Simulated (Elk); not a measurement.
## ZrC: the change of largest V_zz with volume scale

All results are calculated (Elk 11.2.3 patched). All-electron APW+lo DFT of a crystal at fixed atoms, scaled to volume_scale times the given cell; pressure positive in compression, energy less spherical unpolarised free atoms, largest_vzz the field gradient of largest size among the nuclei.

The cell before it is scaled or strained (space group P6_3/mmc, No. 194):
```
ZrC
1.0
      3.3915     0.0000     0.0000
     -1.6957     2.9371     0.0000
      0.0000     0.0000     5.2901
Zr C
2 2
Direct
  0.33333 0.66667 0.25000
  0.66667 0.33333 0.75000
  0.00000 0.00000 0.00000
  0.00000 0.00000 0.50000
```

Settings of every row: method all-electron APW+lo; functional PBE; relativity scalar; k mesh 10x10x6; filling fermi-dirac; smearing width 0.0816 eV; radius times cutoff 8; density cutoff 16 1/bohr; wave l max 10; potential l max 7; inner l max 3; radial mesh scale 2; empty states per atom 8; radial step 4; loop limit 120; point nuclei yes; added local orbitals none.

Atom:
```csv
element,start moment (sign of the seed field),sphere radius (Å)
Zr,0,1.2806
Zr,0,1.2806
C,0,0.889
C,0,0.889
```

Limits: no gap: field gradients move with the k mesh; the cell comes from a prototype or a list of computed structures and needn't be the stable phase.

```csv
row,volume scale,V (Å³/atom),largest V_zz (1e21 V/m^2)
1,0.94,12.383,2.94
2,0.96,12.647,2.894
3,0.98,12.91,2.848
4,0.99,13.042,2.826
5,1,13.174,?
6,1.01,13.306,2.782
7,1.02,13.437,2.76
8,1.04,13.701,2.718
9,1.06,13.964,2.678
```

Question: what largest V_zz should row 5 give?

Worked fit of largest V_zz. Take t = volume scale − 1. The shown rows have t = -0.06, -0.04, -0.02, -0.01, 0.01, 0.02, 0.04, 0.06. Least squares give largest V_zz = 2.8036 − 2.189 × t + 1.48 × t² 1e21 V/m^2; a straight line predicts inner rows, each left out in turn, worse (root mean square 0.0017 against 0.00045 1e21 V/m^2). All shown rows lie on it to the printed digit. The withheld row has t = 0, so the fit gives 2.8036 − 2.189 × (0) + 1.48 × (0)² = 2.804 1e21 V/m^2.

The calculation gave 2.804 1e21 V/m^2. The fit meets it to the printed digit.

Timing: 9 timed runs behind this (inputs of 4 atoms) took 68 s to 2.4 min of wall time each (median 83 s), on one thread of Intel Xeon 6975P-C (Granite Rapids) or Intel Xeon Platinum 8488C (Sapphire Rapids). Launch command: `OMP_NUM_THREADS=1 elk`. The hosts were shared, so the times are rough.
